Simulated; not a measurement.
**Tl3PbBr5: gradients and densities at the nuclei**

Wanted: quadrupolar parameters for every site of Tl3PbBr5, with a sense of how robust they are. The cell is a COD entry. Planned: a single point, then a relaxation, then a check of dr2_threshold, then r2SCAN.

Program: an electronic-structure code. Level of theory: DFT, PBE, plane-wave PAW, default files, scalar-relativistic, as far as a step names no other. These are calculated values, not measurements.

1 further run of the same task is left out (it didn't finish).

### Step 1. Starting point

Symmetry: P4_1, No. 76, tetragonal system. Conventional cell: a = 8.903 Å, b = 8.903 Å, c = 15.486 Å, α = 90.00°, β = 90.00°, γ = 90.00°. Around Tl (site symmetry 1) lie 5 Br at 3.26 to 3.42 Å. Tl (site symmetry 1) is surrounded by 7 Br at 3.09 to 3.43 Å. Tl (site symmetry 1) has 7 Br at 3.29 to 3.55 Å as nearest neighbours. Around Pb (site symmetry 1) lie 7 Br at 3.07 to 3.49 Å. Br (site symmetry 1) is surrounded by 2 Pb at 3.17 to 3.41 Å and 4 Tl at 3.18 to 3.42 Å. Around Br (site symmetry 1) lie 4 Tl at 3.24 to 3.44 Å and 2 Pb at 3.34 to 3.49 Å. Br (site symmetry 1) is surrounded by 2 Pb at 3.07 to 3.46 Å and 2 Tl at 3.26 to 3.45 Å. Around Br (site symmetry 1) lie 5 Tl at 3.09 to 3.55 Å. Only part of the 9 independent sites is listed.

Coordinates:

```cif
data_structure
_symmetry_space_group_name_H-M 'P4_1'
_symmetry_Int_Tables_number 76
_cell_length_a 8.9030
_cell_length_b 8.9030
_cell_length_c 15.4860
_cell_angle_alpha 90.000
_cell_angle_beta 90.000
_cell_angle_gamma 90.000
_cell_volume 1227.47
loop_
_atom_site_label
_atom_site_type_symbol
_atom_site_symmetry_multiplicity
_atom_site_Wyckoff_symbol
_atom_site_fract_x
_atom_site_fract_y
_atom_site_fract_z
_atom_site_occupancy
Tl1 Tl 4 a 0.12700 0.31700 0.87500 1
Tl2 Tl 4 a 0.98900 0.80700 0.80100 1
Tl3 Tl 4 a 0.62300 0.18100 0.81600 1
Pb1 Pb 4 a 0.49400 0.69400 0.89800 1
Br1 Br 4 a 0.33700 0.16100 0.21900 1
Br2 Br 4 a 0.49300 0.81300 0.11300 1
Br3 Br 4 a 0.51300 0.65100 0.50100 1
Br4 Br 4 a 0.02800 0.84800 0.20700 1
Br5 Br 4 a 0.68800 0.00600 0.35700 1
```

### Step 2. Gradients at the starting positions

The input, input.yaml:

```yaml
crystal:
  lattice:
    - [8.903, 0.0, 0.0]
    - [0.0, 8.903, 0.0]
    - [0.0, 0.0, 15.486]
  atoms:
    - { symbol: Tl, position: [0.127, 0.317, 0.875] }
    - { symbol: Tl, position: [0.683, 0.127, 0.125] }
    - { symbol: Tl, position: [0.873, 0.683, 0.375] }
    - { symbol: Tl, position: [0.317, 0.873, 0.625] }
    - { symbol: Tl, position: [0.989, 0.807, 0.801] }
    - { symbol: Tl, position: [0.193, 0.989, 0.051] }
    - { symbol: Tl, position: [0.011, 0.193, 0.301] }
    - { symbol: Tl, position: [0.807, 0.011, 0.551] }
    - { symbol: Tl, position: [0.623, 0.181, 0.816] }
    - { symbol: Tl, position: [0.819, 0.623, 0.066] }
    - { symbol: Tl, position: [0.377, 0.819, 0.316] }
    - { symbol: Tl, position: [0.181, 0.377, 0.566] }
    - { symbol: Pb, position: [0.494, 0.694, 0.898] }
    - { symbol: Pb, position: [0.306, 0.494, 0.148] }
    - { symbol: Pb, position: [0.506, 0.306, 0.398] }
    - { symbol: Pb, position: [0.694, 0.506, 0.648] }
    - { symbol: Br, position: [0.337, 0.161, 0.219] }
    - { symbol: Br, position: [0.839, 0.337, 0.469] }
    - { symbol: Br, position: [0.663, 0.839, 0.719] }
    - { symbol: Br, position: [0.161, 0.663, 0.969] }
    - { symbol: Br, position: [0.493, 0.813, 0.113] }
    - { symbol: Br, position: [0.187, 0.493, 0.363] }
    - { symbol: Br, position: [0.507, 0.187, 0.613] }
    - { symbol: Br, position: [0.813, 0.507, 0.863] }
    - { symbol: Br, position: [0.513, 0.651, 0.501] }
    - { symbol: Br, position: [0.349, 0.513, 0.751] }
    - { symbol: Br, position: [0.487, 0.349, 0.001] }
    - { symbol: Br, position: [0.651, 0.487, 0.251] }
    - { symbol: Br, position: [0.028, 0.848, 0.207] }
    - { symbol: Br, position: [0.152, 0.028, 0.457] }
    - { symbol: Br, position: [0.972, 0.152, 0.707] }
    - { symbol: Br, position: [0.848, 0.972, 0.957] }
    - { symbol: Br, position: [0.688, 0.006, 0.357] }
    - { symbol: Br, position: [0.994, 0.688, 0.607] }
    - { symbol: Br, position: [0.312, 0.994, 0.857] }
    - { symbol: Br, position: [0.006, 0.312, 0.107] }
kpoints:
  mp_grid: { grid: [3, 3, 2] }
scf:
  occupations: { method: fermi_dirac, width: 0.02 }
hamiltonian:
  xc: pbe
  pseudopotentials: { kind: paw }
output:
  forces: true
  stress: true
  populations: true
  efg: { quadrupole_moments_barn: { Br: 0.2579 }, contact_densities: true }
  write_density: true
  write_potential: true
  elf: true
  volumetric_format: npy
```

The run is started by

```console
dft run input.yaml --threads 4 --pin off --max-ram 8192MiB --backend cpu --events-out ev --progress --plain --runs-dir out
```

What it wrote:

```text
Warning: RAYON_NUM_THREADS=4 ignored (pool sized by the plan → 4); use --threads N
Tl, Pb: output.efg is read without spin–orbit coupling, which moves field gradients at and beside such atoms by some per cent and up to a factor of two; PAW files take it under magnetization.noncollinear and magnetization.spin_orbit
Engine: dft, aarch64-unknown-linux-gnu
Pseudopotentials: kind: paw
Pseudopotential: Tl, paw, valence charge 13, recommended cutoff 420 eV (normal), Tl.paw
Pseudopotential: Pb, paw, valence charge 14, recommended cutoff 420 eV (normal), Pb.paw
Pseudopotential: Br, paw, valence charge 7, recommended cutoff 420 eV (normal), Br.paw
Functional definition: PBE
  parameter kappa = 0.804
  parameter beta = 0.06672455060314922
  exchange = pbe_x(kappa = kappa, mu = beta*pi^2/3)
  correlation = pbe_c(beta = beta)
Crystal: 36 atoms, lattice volume = 1227.473 Å³
Basis set: ecut = 420 eV, 24027 PW (Γ), exchange–correlation on 120×120×216 points (8 copies of the dense FFT grid, shifted against one another)
Bands: 212, of which v1, the nominal top of the filled ones, is band 176 counted from 1 (175 counted from 0)
Symmetry: 4 space group operations
Space group: P41 (ITA 76), of the structure as read, at distance tolerance 1.1e-4 Å
k-points: 6 of 18
Non-local potential: Tl, projectors of the file, l = 0: 2, l = 1: 2, l = 2: 2, l = 3: 1
Non-local potential: Pb, projectors of the file, l = 0: 2, l = 1: 2, l = 2: 2, l = 3: 2
Non-local potential: Br, projectors of the file, l = 0: 2, l = 1: 2, l = 2: 2
PAW form: soft (Blöchl's): semilocal exchange-correlation on the pseudo side does not see the compensation charge
PAW one-centre angular grid: Tl, 590 points (default); XC on 64 Gauss nodes
PAW one-centre angular grid: Pb, 590 points (default); XC on 64 Gauss nodes
PAW one-centre angular grid: Br, 110 points (default); XC on 64 Gauss nodes
Initial density: superposition of atomic densities (neutral atoms: chi_scale 0, normalization atom), corrected by the library's trained network
Initial wavefunctions: pseudopotential atomic-orbital guess
Functional: x = pbe(κ = 0.804, μ = 0.2195149727645171), c = pbe(β = 0.06672455060314922)
SCF iter   1: F=—  HF=-240649.647362 eV  |F-HF|=—  |Δ(HF+E_count)|=         —  Δρ=8.45e-4  dr2=1.90e-2  ethr=1.77e-3  ⟨swp⟩=6.8  Hψ=5614  notcnv=0
preconditioner: auto → Resta (q_TF=auto, 2.216 Å⁻¹)  ε∞=3.9  [insulator: Δε(μ)=2.304 eV  Ē_g=11.751 eV  σ=0.020 eV  W_gap=1.00  n_scr=214 (ndim 8)  ℏωp=19.9 eV  f_vac=0.022  D(μ)=0.00/eV (n_scr^D=0)  ε∞_Penn≈3.9]
SCF iter   2: F=—  HF=-240649.646892 eV  |F-HF|=—  |Δ(HF+E_count)|=   4.70e-4  Δρ=4.02e-4  dr2=3.21e-3  ethr=5.41e-6  ⟨swp⟩=2.0  Hψ=2553  notcnv=0  defer=146
SCF iter   3: F=—  HF=-240649.647797 eV  |F-HF|=—  |Δ(HF+E_count)|=   9.05e-4  Δρ=1.39e-4  dr2=3.29e-4  ethr=9.13e-7  ⟨swp⟩=2.0  Hψ=1554  notcnv=0  defer=146
SCF iter   4: F=—  HF=-240649.647968 eV  |F-HF|=—  |Δ(HF+E_count)|=   1.71e-4  Δρ=3.08e-5  dr2=1.97e-5  ethr=9.36e-8  ⟨swp⟩=2.8  Hψ=2218  notcnv=0  defer=146
SCF iter   5: F=—  HF=-240649.648056 eV  |F-HF|=—  |Δ(HF+E_count)|=   8.81e-5  Δρ=1.09e-5  dr2=1.94e-6  ethr=5.60e-9  ⟨swp⟩=2.2  Hψ=1727  notcnv=0  defer=146
SCF iter   6: F=—  HF=-240649.648059 eV  |F-HF|=—  |Δ(HF+E_count)|=   2.34e-6  Δρ=2.96e-6  dr2=2.04e-7  ethr=5.52e-10  ⟨swp⟩=2.0  Hψ=2134  notcnv=0  defer=146
SCF iter   7: F=-240649.648059 eV  HF=-240649.648059 eV  |F-HF|=1.90e-8  |Δ(HF+E_count)|=   1.88e-7  Δρ=9.29e-7  dr2=1.78e-8  ethr=2.84e-11  ⟨swp⟩=15.3  Hψ=10831  notcnv=0
SCF 1 converged in 7 iterations: F = -240649.648059 eV  dr2 = 1.78e-8
SCF converged after 7 iterations
Free energy (F): -240649.648059 eV
Harris-Foulkes:  -240649.648059 eV  (|F-HF|=1.90e-8)
Internal energy: -240649.648059 eV  (E = F + TS)
E sigma→0 (E₀):  -240649.648059 eV
Fermi energy:    5.348612 eV
--- Per-component energies (eV) ---
  E_band       = -1253.344083
  E_kinetic    = 7774.440240
  E_local      = -22854.817125  (includes V_loc(G=0)·N_el)
  E_nonlocal   = 6618.811698
  E_hartree    = 8142.979339
  E_xc         = -8939.730628
  E_vxc        = -4297.431353  (∫ρ·V_xc dr)
  E_paw        = -208486.724558  (= ΣΔE_a)
  E_vpaw       = -4780.304585  (= ΣTr[D̂ρ^β])
  E_aug_tail   = 0.000584  (compensation charges beyond the density's cutoff)
  E_ewald      = -22904.607608
  E_smearing   = -0.000000  (= −TS)
  E_closure    = -0.000000  (closes the sum)
  Σ components = -240649.648059   (vs F -240649.648059, Δ=0.00e0)
--- Forces (eV/Å), atoms counted from 1 ---
  atom   1  Tl    -0.09818900    -0.11891892     0.06898209
  atom   2  Tl     0.11891892    -0.09818900     0.06898209
  atom   3  Tl     0.09818900     0.11891892     0.06898209
  atom   4  Tl    -0.11891892     0.09818900     0.06898209
  atom   5  Tl     0.22181490     0.17386729     0.02449026
  atom   6  Tl    -0.17386729     0.22181490     0.02449026
  atom   7  Tl    -0.22181490    -0.17386729     0.02449026
  atom   8  Tl     0.17386729    -0.22181490     0.02449026
  atom   9  Tl     0.13370138    -0.17546692     0.12646053
  atom  10  Tl     0.17546692     0.13370138     0.12646053
  atom  11  Tl    -0.13370138     0.17546692     0.12646053
  atom  12  Tl    -0.17546692    -0.13370138     0.12646053
  atom  13  Pb    -0.41128413     0.09988651    -0.27676712
  atom  14  Pb    -0.09988651    -0.41128413    -0.27676712
  atom  15  Pb     0.41128413    -0.09988651    -0.27676712
  atom  16  Pb     0.09988651     0.41128413    -0.27676712
  atom  17  Br     0.48224284     0.53904072     0.34610764
  atom  18  Br    -0.53904072     0.48224284     0.34610764
  atom  19  Br    -0.48224284    -0.53904072     0.34610764
  atom  20  Br     0.53904072    -0.48224284     0.34610764
  atom  21  Br     0.03875194    -0.45814913    -0.30619217
  atom  22  Br     0.45814913     0.03875194    -0.30619217
  atom  23  Br    -0.03875194     0.45814913    -0.30619217
  atom  24  Br    -0.45814913    -0.03875194    -0.30619217
  atom  25  Br     0.28110410    -0.49145290     0.21650941
  atom  26  Br     0.49145290     0.28110410     0.21650941
  atom  27  Br    -0.28110410     0.49145290     0.21650941
  atom  28  Br    -0.49145290    -0.28110410     0.21650941
  atom  29  Br    -0.10331814    -0.41885215     0.10239046
  atom  30  Br     0.41885215    -0.10331814     0.10239046
  atom  31  Br     0.10331814     0.41885215     0.10239046
  atom  32  Br    -0.41885215     0.10331814     0.10239046
  atom  33  Br    -0.54356628     0.27746888    -0.30198650
  atom  34  Br    -0.27746888    -0.54356628    -0.30198650
  atom  35  Br     0.54356628    -0.27746888    -0.30198650
  atom  36  Br     0.27746888     0.54356628    -0.30198650
  max |Σ_I F_I| component: 2.16e-5 eV/Å
--- Stress (GPa, compression-positive) ---
        0.027399       0.000000      -0.000000
       -0.000000       0.027399       0.000000
       -0.000000       0.000000       0.506874
  P = ⅓ Tr σ = 0.1872 GPa (1.872 kbar)
--- PAW observables at the nuclei: V_zz in 10²¹ V/m², potentials from the cell's mean, atoms counted from 1 ---
  atom   1  Tl V_zz =    +5.279345   η = 0.9690   by run symmetry: allowed
            electrostatic potential = -17128.970341 V   contact ρ = 15284047.927549 e/Å³
  atom   2  Tl V_zz =    +5.279345   η = 0.9690   by run symmetry: allowed
            electrostatic potential = -17128.970341 V   contact ρ = 15284047.927549 e/Å³
  atom   3  Tl V_zz =    +5.279345   η = 0.9690   by run symmetry: allowed
            electrostatic potential = -17128.970341 V   contact ρ = 15284047.927549 e/Å³
  atom   4  Tl V_zz =    +5.279345   η = 0.9690   by run symmetry: allowed
            electrostatic potential = -17128.970341 V   contact ρ = 15284047.927549 e/Å³
  atom   5  Tl V_zz =    -7.618938   η = 0.3007   by run symmetry: allowed
            electrostatic potential = -17129.511179 V   contact ρ = 15284051.721774 e/Å³
  atom   6  Tl V_zz =    -7.618938   η = 0.3007   by run symmetry: allowed
            electrostatic potential = -17129.511179 V   contact ρ = 15284051.721774 e/Å³
  atom   7  Tl V_zz =    -7.618938   η = 0.3007   by run symmetry: allowed
            electrostatic potential = -17129.511179 V   contact ρ = 15284051.721774 e/Å³
  atom   8  Tl V_zz =    -7.618938   η = 0.3007   by run symmetry: allowed
            electrostatic potential = -17129.511179 V   contact ρ = 15284051.721774 e/Å³
  atom   9  Tl V_zz =    +4.873651   η = 0.9856   by run symmetry: allowed
            electrostatic potential = -17128.900229 V   contact ρ = 15284044.909960 e/Å³
  atom  10  Tl V_zz =    +4.873651   η = 0.9856   by run symmetry: allowed
            electrostatic potential = -17128.900229 V   contact ρ = 15284044.909960 e/Å³
  atom  11  Tl V_zz =    +4.873651   η = 0.9856   by run symmetry: allowed
            electrostatic potential = -17128.900229 V   contact ρ = 15284044.909960 e/Å³
  atom  12  Tl V_zz =    +4.873651   η = 0.9856   by run symmetry: allowed
            electrostatic potential = -17128.900229 V   contact ρ = 15284044.909960 e/Å³
  atom  13  Pb V_zz =    +6.072755   η = 0.7332   by run symmetry: allowed
            electrostatic potential = -17473.648328 V   contact ρ = 16532762.511745 e/Å³
  atom  14  Pb V_zz =    +6.072755   η = 0.7332   by run symmetry: allowed
            electrostatic potential = -17473.648328 V   contact ρ = 16532762.511745 e/Å³
  atom  15  Pb V_zz =    +6.072755   η = 0.7332   by run symmetry: allowed
            electrostatic potential = -17473.648328 V   contact ρ = 16532762.511745 e/Å³
  atom  16  Pb V_zz =    +6.072755   η = 0.7332   by run symmetry: allowed
            electrostatic potential = -17473.648328 V   contact ρ = 16532762.511745 e/Å³
  atom  17  Br V_zz =    -8.432568   η = 0.9240   by run symmetry: allowed   C_q = -52.5854 MHz
            electrostatic potential = -4908.095468 V   contact ρ = 293245.141746 e/Å³
  atom  18  Br V_zz =    -8.432568   η = 0.9240   by run symmetry: allowed   C_q = -52.5854 MHz
            electrostatic potential = -4908.095468 V   contact ρ = 293245.141746 e/Å³
  atom  19  Br V_zz =    -8.432568   η = 0.9240   by run symmetry: allowed   C_q = -52.5854 MHz
            electrostatic potential = -4908.095468 V   contact ρ = 293245.141746 e/Å³
  atom  20  Br V_zz =    -8.432568   η = 0.9240   by run symmetry: allowed   C_q = -52.5854 MHz
            electrostatic potential = -4908.095468 V   contact ρ = 293245.141746 e/Å³
  atom  21  Br V_zz =    -8.330593   η = 0.2887   by run symmetry: allowed   C_q = -51.9495 MHz
            electrostatic potential = -4908.118122 V   contact ρ = 293244.531227 e/Å³
  atom  22  Br V_zz =    -8.330593   η = 0.2887   by run symmetry: allowed   C_q = -51.9495 MHz
            electrostatic potential = -4908.118122 V   contact ρ = 293244.531227 e/Å³
  atom  23  Br V_zz =    -8.330593   η = 0.2887   by run symmetry: allowed   C_q = -51.9495 MHz
            electrostatic potential = -4908.118122 V   contact ρ = 293244.531227 e/Å³
  atom  24  Br V_zz =    -8.330593   η = 0.2887   by run symmetry: allowed   C_q = -51.9495 MHz
            electrostatic potential = -4908.118122 V   contact ρ = 293244.531227 e/Å³
  atom  25  Br V_zz =   +13.136776   η = 0.9157   by run symmetry: allowed   C_q = +81.9209 MHz
            electrostatic potential = -4907.904952 V   contact ρ = 293244.356835 e/Å³
  atom  26  Br V_zz =   +13.136776   η = 0.9157   by run symmetry: allowed   C_q = +81.9209 MHz
            electrostatic potential = -4907.904952 V   contact ρ = 293244.356835 e/Å³
  atom  27  Br V_zz =   +13.136776   η = 0.9157   by run symmetry: allowed   C_q = +81.9209 MHz
            electrostatic potential = -4907.904952 V   contact ρ = 293244.356835 e/Å³
  atom  28  Br V_zz =   +13.136776   η = 0.9157   by run symmetry: allowed   C_q = +81.9209 MHz
            electrostatic potential = -4907.904952 V   contact ρ = 293244.356835 e/Å³
  atom  29  Br V_zz =    +3.287369   η = 0.8670   by run symmetry: allowed   C_q = +20.5000 MHz
            electrostatic potential = -4908.651181 V   contact ρ = 293243.279586 e/Å³
  atom  30  Br V_zz =    +3.287369   η = 0.8670   by run symmetry: allowed   C_q = +20.5000 MHz
            electrostatic potential = -4908.651181 V   contact ρ = 293243.279586 e/Å³
  atom  31  Br V_zz =    +3.287369   η = 0.8670   by run symmetry: allowed   C_q = +20.5000 MHz
            electrostatic potential = -4908.651181 V   contact ρ = 293243.279586 e/Å³
  atom  32  Br V_zz =    +3.287369   η = 0.8670   by run symmetry: allowed   C_q = +20.5000 MHz
            electrostatic potential = -4908.651181 V   contact ρ = 293243.279586 e/Å³
  atom  33  Br V_zz =   +12.975271   η = 0.1742   by run symmetry: allowed   C_q = +80.9137 MHz
            electrostatic potential = -4908.305947 V   contact ρ = 293244.726589 e/Å³
  atom  34  Br V_zz =   +12.975271   η = 0.1742   by run symmetry: allowed   C_q = +80.9137 MHz
            electrostatic potential = -4908.305947 V   contact ρ = 293244.726589 e/Å³
  atom  35  Br V_zz =   +12.975271   η = 0.1742   by run symmetry: allowed   C_q = +80.9137 MHz
            electrostatic potential = -4908.305947 V   contact ρ = 293244.726589 e/Å³
  atom  36  Br V_zz =   +12.975271   η = 0.1742   by run symmetry: allowed   C_q = +80.9137 MHz
            electrostatic potential = -4908.305947 V   contact ρ = 293244.726589 e/Å³
--- Band table (eV; the first three rows and the last of 6) ---
[... 4 lines left out ...]
--- Löwdin populations: 36 sites ---
  site symbol       q [e]
     0     Tl     12.7883
     1     Tl     12.7883
     2     Tl     12.7883
     3     Tl     12.7883
     4     Tl     12.9186
     5     Tl     12.9186
     6     Tl     12.9186
     7     Tl     12.9186
     8     Tl     12.8199
     9     Tl     12.8199
    10     Tl     12.8199
    11     Tl     12.8199
    12     Pb     13.2960
    13     Pb     13.2960
    14     Pb     13.2960
    15     Pb     13.2960
    16     Br      7.1784
    17     Br      7.1784
    18     Br      7.1784
    19     Br      7.1784
    20     Br      7.2076
    21     Br      7.2076
    22     Br      7.2076
    23     Br      7.2076
    24     Br      7.2262
    25     Br      7.2262
    26     Br      7.2262
    27     Br      7.2262
    28     Br      7.2343
    29     Br      7.2343
    30     Br      7.2343
    31     Br      7.2343
    32     Br      7.1875
    33     Br      7.1875
    34     Br      7.1875
    35     Br      7.1875
  spilling = 0.001627 (of n_electrons = 352.000000)
```

It took 75 s on 4 threads of Arm Neoverse V2, shared host; peak memory 4.8 GiB.

At the end: gap on the mesh 2.28 eV, largest force 0.802 eV/Å, pressure 0.2 GPa.

The printed gradients, by site:

```tsv
site	atoms	first shell	V_zz (10²¹ V/m²)	η	C_Q (MHz)
Tl1	1, 2, 3, 4	8 Br at 3.26–4.15 Å; also 1 Tl at 4.04 Å	5.28	0.97	–
Tl5	5, 6, 7, 8	7 Br at 3.09–3.43 Å	-7.62	0.30	–
Tl9	9, 10, 11, 12	8 Br at 3.29–3.96 Å; also 1 Pb at 3.94 Å	4.87	0.99	–
Pb	13, 14, 15, 16	7 Br at 3.07–3.49 Å	6.07	0.73	–
Br17	17, 18, 19, 20	2 Pb at 3.17–3.41 Å, 4 Tl at 3.18–3.42 Å	-8.43	0.92	-52.6 (⁸¹Br)
Br21	21, 22, 23, 24	4 Tl at 3.24–3.44 Å, 2 Pb at 3.34–3.49 Å	-8.33	0.29	-51.9 (⁸¹Br)
Br25	25, 26, 27, 28	2 Pb at 3.07–3.46 Å, 2 Tl at 3.26–3.45 Å; also 2 Tl at 3.76–3.96 Å	13.14	0.92	81.9 (⁸¹Br)
Br29	29, 30, 31, 32	5 Tl at 3.09–3.55 Å	3.29	0.87	20.5 (⁸¹Br)
Br33	33, 34, 35, 36	5 Tl at 3.19–3.75 Å, 1 Pb at 3.19 Å	12.98	0.17	80.9 (⁸¹Br)
```

V_zz is the principal component of the electric field gradient with the largest magnitude, η = (V_xx − V_yy)/V_zz and C_Q = eQV_zz/h. Nuclear quadrupole moments: year-2017 set (Pyykkö). A dash under C_Q marks elements without a common quadrupolar isotope.

Direction of the V_zz axis (Cartesian unit vector):

```
site  atom      x      y      z
 Tl5     5  -0.03   0.32   0.95
  Pb    13   0.32   0.77  -0.56
Br21    21   0.82  -0.46   0.34
Br29    29  -0.47  -0.49   0.74
Br33    33  -0.57   0.82   0.10
```

Density in a lattice plane of the grid's cell (edges 8.90 and 15.49 Å, at 0.306 of the third edge), which holds Tl and Pb and Br.

Ten even steps from ' ' (0.01 e/Å³) to '@' (9.30 e/Å³):
```
                            
  ::++..                    
  ::++..                    
                            
                            
                            
                            
    ....                    
    ..::                    
                      ....  
              ..      ..    
            ::@@--          
              ::            
                            
                            
                            
..                          
  ..                      ..
                            
            ..              
```
Columns run along the first of these edges and rows up along the second, over one cell in 14 and 20 even steps from the bottom left corner. Atoms in the plane (fractional): Tl at (0.13, 0.88), Pb at (0.51, 0.40), Br at (0.01, 0.11).

ELF in the same plane.

Ten even steps from ' ' (0.00) to '@' (0.88):
```
..--==--  **@@@@%%::        
==--  ==::  ::::      ....  
----  ==::    ..----..  ..  
..----::      ..====::      
++..    ....    ::::..  ..++
##==          ....      --##
--..::--  ..**%%##..    ..==
  --====--..%%@@%%::        
  --======  ==**==  ..##%%==
--..----::    ..  ..%%@@##@@
==        ::++====..%%##--@@
    ....  ----  ::::--%%@@++
--::..::  ..======..      ::
==--..    ............  ..==
--::  ..++**--  ..==--    --
==::  ..++**==    ..      ::
%%@@++  ..::..    ....  ++@@
  **%%..    ::--......  ##%%
@@@@**    **@@@@@@::    ++@@
--..    ..@@%%::@@##      ::
```
Columns run along the first of these edges and rows up along the second, over one cell in 14 and 20 even steps from the bottom left corner. Atoms in the plane (fractional): Tl at (0.13, 0.88), Pb at (0.51, 0.40), Br at (0.01, 0.11).

Both are smooth fields of the valence electrons: close to the nuclei they are not physical.

The highest ELF values outside the cores: 0.90 in the shell around Br, 0.9 Å from Br.

[end of part 1 of 4]
